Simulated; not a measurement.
# Tm (Im-3m): settings compared

The runs below take Tm through single point, phonons, with PBE, RPBE+D3(BJ)-ATM, revPBE+D3(BJ)+U.

Everything below comes from runs of the program. Logs are shortened: lines on timing, memory, paths and dates and some standing lists are left out, and cuts for length are marked.

## 1. The structure

It takes space group Im-3m (No. 229, cubic). Conventional cell: a = 3.941 Å, b = 3.941 Å, c = 3.941 Å, α = 90.00°, β = 90.00°, γ = 90.00°. Around Tm (site symmetry m-3m) lie 8 Tm at 3.41 Å.

This isn't the form of Tm at room conditions, which is hcp.

## 2. Single point, PBE, collinear spin, ferromagnetic start, 30.61 Å³/atom

The input, input.yaml:

```yaml
crystal:
  lattice:
    - [-1.9705499473, 1.9705499473, 1.9705499473]
    - [1.9705499473, -1.9705499473, 1.9705499473]
    - [1.9705499473, 1.9705499473, -1.9705499473]
  atoms:
    - { symbol: Tm, position: [0.0, 0.0, 0.0], spin: 2.0 }
hamiltonian:
  xc: pbe
  pseudopotentials: { kind: paw }
magnetization:
  spin_polarized: true
kpoints:
  mp_grid: { grid: [10, 10, 10] }
scf:
  occupations: { method: tetrahedron }
output:
  forces: true
  stress: true
```

Potentials or basis: built-in PAW.

Command:

```sh
> dft run input.yaml --threads 1 --pin off --max-ram 2560MiB --backend cpu --events-out ev --progress --plain --runs-dir out
```

The program printed:

```text
Warning: output.forces, output.stress, relax.cell or npt_langevin: where a Kohn–Sham band that disperses or a degenerate level is filled in part under the method tetrahedron, the forces or the stress that this run publishes need not agree with its energy (scf.occupations.method in the input reference, under Limitations); prefer a smearing scheme for the forces or the stress
Warning: RAYON_NUM_THREADS=1 ignored (pool sized by the plan → 1); use --threads N
Engine: dft, x86_64-unknown-linux-gnu
Pseudopotentials: kind: paw
Pseudopotential: Tm, paw, valence charge 23, recommended cutoff 420 eV (normal), Tm.paw
Functional definition: PBE
  parameter kappa = 0.804
  parameter beta = 0.06672455060314922
  exchange = pbe_x(kappa = kappa, mu = beta*pi^2/3)
  correlation = pbe_c(beta = beta)
Crystal: 1 atoms, lattice volume = 30.607 Å³
Basis set: ecut = 420 eV, 603 PW (Γ), exchange–correlation on 48×48×48 points (8 copies of the dense FFT grid, shifted against one another)
Bands: 17, of which v1, the nominal top of the filled ones, is band 12 counted from 1 (11 counted from 0)
Symmetry: 48 space group operations
Space group: Im-3m (ITA 229), of the structure as read, at distance tolerance 3.1e-5 Å
Magnetic group: BNS 229.140 (UNI 1642), of the structure as read, at distance tolerance 3.1e-5 Å
k-points: 47 of 1000
Non-local potential: Tm, projectors of the file, l = 0: 3, l = 1: 2, l = 2: 2, l = 3: 3
PAW form: soft (Blöchl's): semilocal exchange-correlation on the pseudo side does not see the compensation charge
PAW one-centre angular grid: Tm, 590 points (default); XC on 64 Gauss nodes
Initial density: superposition of atomic densities (chi_scale 0.1, normalization cell)
Starting moments: Σ|m| = 2 μB on 1 of 1 site
Initial wavefunctions: pseudopotential atomic-orbital guess
Functional: x = pbe(κ = 0.804, μ = 0.2195149727645171), c = pbe(β = 0.06672455060314922)
iter 1 solved again at ethr=8.42e-5 eV; its pass at ethr=3.10e-3 eV (dr2=1.94e-2 eV) is discarded
SCF iter   1: F=—  HF=-12911.272394 eV  |F-HF|=—  |Δ(HF+E_count)|=         —  Δρ=2.57e-2 (↑2.57e-2 ↓2.42e-2)  dr2=1.94e-2  dr2_m=1.71e-1  M=1.253 μB ∫|m|=1.253 μB  β_m=0.30  ethr=8.42e-5  ⟨swp⟩=2.0  Hψ=11666  notcnv=0
preconditioner: auto → Kerker (q_TF=auto, 2.601 Å⁻¹)  [metal: no gap  n_scr=12 (ndim 8)  ℏωp=30.8 eV  f_vac=0.000]
spin=Collinear: Kerker preconditioning applied to the charge; magnetization (m = ρ↑ − ρ↓) channel mixes plain (no charge-response kernel on spin).
SCF iter   2: F=—  HF=-12911.329699 eV  |F-HF|=—  |Δ(HF+E_count)|=   5.73e-2  Δρ=1.87e-2 (↑1.87e-2 ↓1.80e-2)  dr2=1.40e-2  dr2_m=8.96e-2  M=1.205 μB ∫|m|=1.224 μB  β_m=0.30  ethr=8.42e-5  ⟨swp⟩=3.0  Hψ=2479  notcnv=0
SCF iter   3: F=—  HF=-12911.363444 eV  |F-HF|=—  |Δ(HF+E_count)|=   3.37e-2  Δρ=1.35e-2 (↑1.32e-2 ↓1.35e-2)  dr2=1.57e-2  dr2_m=4.63e-2  M=1.203 μB ∫|m|=1.269 μB  β_m=0.30  ethr=6.08e-5  ⟨swp⟩=3.0  Hψ=2620  notcnv=0
SCF iter   4: F=—  HF=-12911.394308 eV  |F-HF|=—  |Δ(HF+E_count)|=   3.09e-2  Δρ=1.93e-2 (↑9.83e-3 ↓1.93e-2)  dr2=6.94e-2  dr2_m=4.10e-2  M=1.122 μB ∫|m|=1.182 μB  β_m=0.30  ethr=6.08e-5  ⟨swp⟩=3.2  Hψ=3427  notcnv=0
SCF iter   5: F=—  HF=-12911.418695 eV  |F-HF|=—  |Δ(HF+E_count)|=   2.44e-2  Δρ=1.13e-2 (↑7.60e-3 ↓1.13e-2)  dr2=2.91e-2  dr2_m=1.55e-2  M=1.122 μB ∫|m|=1.221 μB  β_m=0.30  ethr=6.08e-5  ⟨swp⟩=1.5  Hψ=2378  notcnv=0
SCF iter   6: F=—  HF=-12911.448291 eV  |F-HF|=—  |Δ(HF+E_count)|=   2.96e-2  Δρ=7.06e-3 (↑5.77e-3 ↓7.06e-3)  dr2=3.55e-4  dr2_m=1.11e-2  M=1.141 μB ∫|m|=1.285 μB  β_m=0.30  ethr=6.08e-5  ⟨swp⟩=2.0  Hψ=1769  notcnv=0
SCF iter   7: F=—  HF=-12911.472924 eV  |F-HF|=—  |Δ(HF+E_count)|=   2.46e-2  Δρ=1.13e-2 (↑4.42e-3 ↓1.13e-2)  dr2=1.05e-2  dr2_m=1.66e-2  M=1.158 μB ∫|m|=1.336 μB  β_m=1.00  ethr=1.54e-6  ⟨swp⟩=3.1  Hψ=3497  notcnv=0  defer=81
SCF iter   8: F=—  HF=-12911.488302 eV  |F-HF|=—  |Δ(HF+E_count)|=   1.54e-2  Δρ=7.89e-3 (↑1.39e-3 ↓7.89e-3)  dr2=1.69e-2  dr2_m=3.05e-3  M=1.148 μB ∫|m|=1.388 μB  β_m=1.00  ethr=1.54e-6  ⟨swp⟩=3.9  Hψ=4420  notcnv=0  defer=84
SCF iter   9: F=—  HF=-12911.496555 eV  |F-HF|=—  |Δ(HF+E_count)|=   8.25e-3  Δρ=6.47e-3 (↑3.33e-3 ↓6.47e-3)  dr2=1.93e-2  dr2_m=6.97e-4  M=1.147 μB ∫|m|=1.412 μB  β_m=1.00  ethr=1.54e-6  ⟨swp⟩=3.1  Hψ=3431  notcnv=0  defer=87
SCF iter  10: F=—  HF=-12911.507796 eV  |F-HF|=—  |Δ(HF+E_count)|=   1.12e-2  Δρ=1.74e-2 (↑6.55e-3 ↓1.74e-2)  dr2=1.11e-1  dr2_m=8.31e-3  M=1.176 μB ∫|m|=1.475 μB  β_m=1.00  ethr=1.54e-6  ⟨swp⟩=3.6  Hψ=4088  notcnv=0  defer=86
SCF iter  11: F=—  HF=-12911.506505 eV  |F-HF|=—  |Δ(HF+E_count)|=   1.29e-3  Δρ=1.05e-2 (↑1.02e-2 ↓1.05e-2)  dr2=8.31e-2  dr2_m=1.78e-5  M=1.172 μB ∫|m|=1.480 μB  β_m=0.30  ethr=1.54e-6  ⟨swp⟩=3.3  Hψ=3646  notcnv=0  defer=85
[... 46 lines left out ...]
SCF iter   2: F=—  HF=-12911.511100 eV  |F-HF|=—  |Δ(HF+E_count)|=   5.63e-4  Δρ=1.12e-3 (↑5.04e-4 ↓1.12e-3)  dr2=2.61e-4  dr2_m=8.97e-5  M=1.149 μB ∫|m|=1.372 μB  β_m=0.50  ethr=6.80e-7  ⟨swp⟩=3.6  Hψ=4414  notcnv=0
SCF iter   3: F=—  HF=-12911.511967 eV  |F-HF|=—  |Δ(HF+E_count)|=   8.67e-4  Δρ=4.71e-3 (↑2.77e-4 ↓4.71e-3)  dr2=4.70e-3  dr2_m=1.40e-3  M=1.161 μB ∫|m|=1.401 μB  β_m=0.15  ethr=6.80e-7  ⟨swp⟩=3.9  Hψ=5371  notcnv=0  recentre
SCF iter   4: F=—  HF=-12911.511697 eV  |F-HF|=—  |Δ(HF+E_count)|=   2.70e-4  Δρ=1.13e-3 (↑2.34e-4 ↓1.13e-3)  dr2=1.72e-4  dr2_m=1.16e-4  M=1.152 μB ∫|m|=1.386 μB  β_m=0.31  ethr=6.80e-7  ⟨swp⟩=3.9  Hψ=4926  notcnv=0
SCF iter   5: F=—  HF=-12911.512239 eV  |F-HF|=—  |Δ(HF+E_count)|=   5.43e-4  Δρ=1.14e-3 (↑3.72e-4 ↓1.14e-3)  dr2=3.59e-4  dr2_m=5.58e-5  M=1.145 μB ∫|m|=1.382 μB  β_m=0.74  ethr=6.80e-7  ⟨swp⟩=3.5  Hψ=4559  notcnv=0
SCF iter   6: F=—  HF=-12911.512761 eV  |F-HF|=—  |Δ(HF+E_count)|=   5.21e-4  Δρ=3.06e-3 (↑5.06e-4 ↓3.06e-3)  dr2=2.35e-3  dr2_m=4.82e-4  M=1.138 μB ∫|m|=1.378 μB  β_m=0.38  ethr=6.80e-7  ⟨swp⟩=3.6  Hψ=4482  notcnv=0  recentre
SCF iter   7: F=—  HF=-12911.512527 eV  |F-HF|=—  |Δ(HF+E_count)|=   2.34e-4  Δρ=2.26e-4 (↑1.48e-4 ↓2.26e-4)  dr2=3.64e-6  dr2_m=5.98e-6  M=1.146 μB ∫|m|=1.392 μB  β_m=0.68  ethr=6.80e-7  ⟨swp⟩=3.1  Hψ=4151  notcnv=0
SCF iter   8: F=—  HF=-12911.512817 eV  |F-HF|=—  |Δ(HF+E_count)|=   2.90e-4  Δρ=8.93e-5 (↑6.56e-5 ↓8.93e-5)  dr2=7.45e-7  dr2_m=1.30e-6  M=1.144 μB ∫|m|=1.397 μB  β_m=0.84  ethr=1.58e-8  ⟨swp⟩=4.9  Hψ=6884  notcnv=0
SCF iter   9: F=—  HF=-12911.512846 eV  |F-HF|=—  |Δ(HF+E_count)|=   2.92e-5  Δρ=1.68e-5 (↑1.66e-5 ↓1.68e-5)  dr2=9.42e-8  dr2_m=3.23e-8  M=1.143 μB ∫|m|=1.397 μB  β_m=0.90  ethr=4.35e-10  ⟨swp⟩=5.0  Hψ=14112  notcnv=0
SCF iter  10: F=—  HF=-12911.512844 eV  |F-HF|=—  |Δ(HF+E_count)|=   1.55e-6  Δρ=3.64e-5 (↑2.63e-6 ↓3.64e-5)  dr2=3.08e-7  dr2_m=8.49e-8  M=1.143 μB ∫|m|=1.397 μB  β_m=0.95  ethr=4.10e-10  ⟨swp⟩=6.5  Hψ=9782  notcnv=0
SCF iter  11: F=—  HF=-12911.512844 eV  |F-HF|=—  |Δ(HF+E_count)|=   6.10e-7  Δρ=3.07e-5 (↑5.05e-6 ↓3.07e-5)  dr2=2.61e-7  dr2_m=4.79e-8  M=1.143 μB ∫|m|=1.397 μB  β_m=0.70  ethr=4.10e-10  ⟨swp⟩=4.5  Hψ=4768  notcnv=0
SCF iter  12: F=-12911.512844 eV  HF=-12911.512844 eV  |F-HF|=8.15e-10  |Δ(HF+E_count)|=   4.21e-8  Δρ=2.82e-6 (↑6.41e-7 ↓2.82e-6)  dr2=1.85e-9  dr2_m=3.99e-10  M=1.143 μB ∫|m|=1.397 μB  ethr=4.10e-10  ⟨swp⟩=3.9  Hψ=9733  notcnv=0
SCF 4 converged in 12 iterations: F = -12911.512844 eV  dr2 = 1.85e-9
iter 1 solved again at ethr=9.84e-9 eV; its pass at ethr=3.10e-3 eV (dr2=2.26e-6 eV) is discarded
SCF iter   1: F=—  HF=-12911.653205 eV  |F-HF|=—  |Δ(HF+E_count)|=         —  Δρ=4.43e-6 (↑3.43e-6 ↓4.43e-6)  dr2=1.47e-8  dr2_m=3.50e-10  M=1.176 μB ∫|m|=1.357 μB  β_m=0.30  ethr=9.84e-9  ⟨swp⟩=5.3  Hψ=19945  notcnv=0
preconditioner: auto → Kerker (q_TF=auto, 2.601 Å⁻¹)  [metal: Δε(μ)=0.003 eV  Ē_g=10.961 eV  σ=0.100 eV  W_gap=0.01  n_scr=12 (ndim 8)  ℏωp=30.8 eV  f_vac=0.000  D(μ)=6.98/eV (n_scr^D=140)]
spin=Collinear: Kerker preconditioning applied to the charge; magnetization (m = ρ↑ − ρ↓) channel mixes plain (no charge-response kernel on spin).
SCF iter   2: F=-12911.653205 eV  HF=-12911.653205 eV  |F-HF|=5.02e-8  |Δ(HF+E_count)|=   4.01e-7  Δρ=1.58e-5 (↑2.55e-6 ↓1.58e-5)  dr2=3.92e-8  dr2_m=1.61e-8  M=1.176 μB ∫|m|=1.357 μB  ethr=6.39e-11  ⟨swp⟩=4.1  Hψ=6555  notcnv=0
SCF 5 converged in 2 iterations: F = -12911.653205 eV  dr2 = 3.92e-8
this state was not tested for a lower state beside it, because cold or Methfessel-Paxton smearing, or corrected tetrahedra, fill the levels in a way that the test cannot read (fill_not_monotonic; see scf.lower_state_search)
SCF converged after 12 iterations
Magnetization: 1.1430 μB (12.0715 up, 10.9285 down)
Absolute magnetization: 1.3934 μB (∫|ρ↑−ρ↓|, with the PAW one-centre terms)
Spin contamination: 0.0918 ħ² per cell (⟨S²⟩ above its minimum at these occupations)
Per-site moments (μB) at R_I (Å): [(1.2274286980979314, 1.4079007088750068)]
Free energy (F): -12911.512844 eV
Harris-Foulkes:  -12911.512844 eV  (|F-HF|=8.15e-10)
Internal energy: -12911.510106 eV  (E = F + TS)
E sigma→0 (E₀):  -12911.512844 eV
Entropy (-TS):   -0.002738 eV (-2.738 meV/atom)
Fermi energy:    12.341751 eV
--- Per-component energies (eV) ---
  E_band       = 28.251583
  E_kinetic    = 354.934436
  E_local      = -6047.205831  (includes V_loc(G=0)·N_el)
  E_nonlocal   = 1490.367332
  E_hartree    = 2538.087231
  E_xc         = -167.024612
  E_vxc        = -196.586381  (∫ρ·V_xc dr)
  E_paw        = -7563.688230  (= ΣΔE_a)
  E_vpaw       = -649.436437  (= ΣTr[D̂ρ^β])
  E_aug_tail   = -0.000025  (compensation charges beyond the density's cutoff)
  E_ewald      = -3516.980406
  E_smearing   = -0.002738  (= −TS)
  E_closure    = -0.000000  (closes the sum)
  Σ components = -12911.512844   (vs F -12911.512844, Δ=0.00e0)
--- Forces (eV/Å), atoms counted from 1 ---
  atom   1  Tm    -0.00000000    -0.00000000    -0.00000000
  max |Σ_I F_I| component: 7.89e-31 eV/Å
--- Stress (GPa, compression-positive) ---
        2.788876      -0.000000      -0.000000
       -0.000000       2.788876       0.000000
       -0.000000       0.000000       2.788876
  P = ⅓ Tr σ = 2.7889 GPa (27.889 kbar)
--- Band table (eV; the first three rows and the last of 122) ---
  k-point 0 ↑: bands = ["-38.0527", "-11.0051", "-11.0051", "-11.0051", "7.0579", "10.7421", "10.7421", "10.7421", "11.2892", "11.2892", "11.2892", "11.3159", "15.2377", "15.2377", "15.2377", "17.4762", "17.4762"]
  k-point 1 ↑: bands = ["-38.0485", "-11.0677", "-11.0244", "-11.0054", "7.3505", "10.7442", "10.7464", "10.7502", "11.2792", "11.2825", "11.2848", "11.3032", "15.0097", "15.1044", "15.5480", "17.1523", "17.4764"]
  k-point 2 ↑: bands = ["-38.0375", "-11.2274", "-11.0746", "-11.0062", "8.1598", "10.7515", "10.7595", "10.7736", "11.2453", "11.2557", "11.2740", "11.2995", "14.4869", "14.5140", "16.4401", "16.9889", "17.5381"]
  k-point 60 ↓: bands = ["-37.4419", "-11.0889", "-11.0889", "-11.0889", "11.2934", "11.2934", "11.6783", "11.8605", "11.8605", "11.8605", "12.4256", "12.4256", "12.4256", "18.7115", "18.7115", "18.7115", "19.9094"]
```

Wall time 17 s (1 thread of INTEL XEON PLATINUM 8581C at 2.30GHz (Emerald Rapids), shared host); peak memory 0.48 GiB.

What came out:

```
Free energy            : -12911.5128 eV
Pressure               : 2.8 GPa
Band gap on the k mesh : none (metal or under the smearing width)
Net moment             : 1.14 μB per cell
Absolute moment        : 1.39 μB per cell
Site moments           : Tm +1.23 μB
```

Caveat: the magnetic or orbital state may not be the lowest; spin-orbit coupling is left out, which moves the levels of the heavy elements; with tetrahedron occupations forces and stress needn't match the slope of the energy.

[end of part 1 of 2]
